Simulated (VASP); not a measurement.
A calculation with VASP 6.6.1 of Ca3SnO (ASE script, structure from a POSCAR):

The input run.py:

```python
from ase.calculators.vasp import Vasp
from ase.dft.bandgap import bandgap
from ase.io import read

atoms = read('POSCAR')
calc = Vasp(
    directory='calc',
    xc='lda',
    pp='LDA',
    setups='recommended',
    pp_version='54',
    prec='Accurate',
    encut=520,
    ediff=1e-06,
    ismear=0,
    sigma=0.02,
    lreal=False,
    lasph=True,
    nelm=60,
    algo='Fast',
    isif=2,
    lwave=False,
    lcharg=True,
    lelf=True,
    lvhar=True,
    kpts=[6, 6, 6],
    gamma=True,
)
atoms.calc = calc

print('energy (eV):', atoms.get_potential_energy())
print('free energy (eV):', atoms.get_potential_energy(force_consistent=True))
print('forces (eV/A):')
print(atoms.get_forces())
print('stress (eV/A^3, Voigt):', atoms.get_stress())
print('Fermi level (eV):', calc.get_fermi_level())
gap, top, bottom = bandgap(calc)
print('band gap (eV):', gap, 'from (spin, k, band)', top, 'to', bottom)
```

The input POSCAR:

```
Ca3SnO
1.0
    4.8340000000      0.0000000000      0.0000000000
    0.0000000000      4.8340000000      0.0000000000
    0.0000000000      0.0000000000      4.8340000000
Sn Ca O
1 3 1
Direct
    0.0000000000      0.0000000000      0.0000000000
    0.5000000000      0.5000000000      0.0000000000
    0.5000000000      0.0000000000      0.5000000000
    0.0000000000      0.5000000000      0.5000000000
    0.5000000000      0.5000000000      0.5000000000
```

Potentials or basis: VASP PAW LDA potentials, release 54 (Sn_d, Ca_sv, O).

Launch:

```bash
$ python run.py
```

Q: Write the same calculation in another form: native input, structure from a POSCAR.

A: As run:

Contents of INCAR:

```
SYSTEM = Ca3SnO
  ALGO = Fast
  EDIFF = 1E-6
  ENCUT = 520
  GGA = CA
  ISIF = 2
  ISMEAR = 0
  LASPH = .True.
  LCHARG = .True.
  LELF = .True.
  LREAL = .False.
  LVHAR = .True.
  LWAVE = .False.
  NELM = 100
  PREC = Accurate
  SIGMA = 0.02
```

The input KPOINTS:

```
k-points
0
Gamma
  6 6 6
  0 0 0
```

File POSCAR:

```
Ca3SnO
1.0
    4.8340000000      0.0000000000      0.0000000000
    0.0000000000      4.8340000000      0.0000000000
    0.0000000000      0.0000000000      4.8340000000
Sn Ca O
1 3 1
Direct
    0.0000000000      0.0000000000      0.0000000000
    0.5000000000      0.5000000000      0.0000000000
    0.5000000000      0.0000000000      0.5000000000
    0.0000000000      0.5000000000      0.5000000000
    0.5000000000      0.5000000000      0.5000000000
```

Potentials or basis: VASP PAW LDA potentials, release 54 (Sn_d, Ca_sv, O).

The run is started by

```sh
$ cat potpaw_LDA.54/Sn_d/POTCAR potpaw_LDA.54/Ca_sv/POTCAR potpaw_LDA.54/O/POTCAR > POTCAR
$ mpirun -np 1 vasp_std > vasp.out
```

Both were run:

|  | ASE script, structure from a POSCAR | native input, structure from a POSCAR |
| --- | --- | --- |
| Pressure | -4.3 GPa | -4.3 GPa |
| Band gap on the k mesh | none (metal or under the smearing width) | none (metal or under the smearing width) |

Keys that steer only the numerical path or the files written may differ.

Cost: of two timed runs behind this (LDA single point; inputs of 5 atoms), the shorter needed 91 s of wall time and the longer 93 s, on one MPI rank of Intel Xeon Platinum 8488C (Sapphire Rapids). The hosts were shared with other jobs.
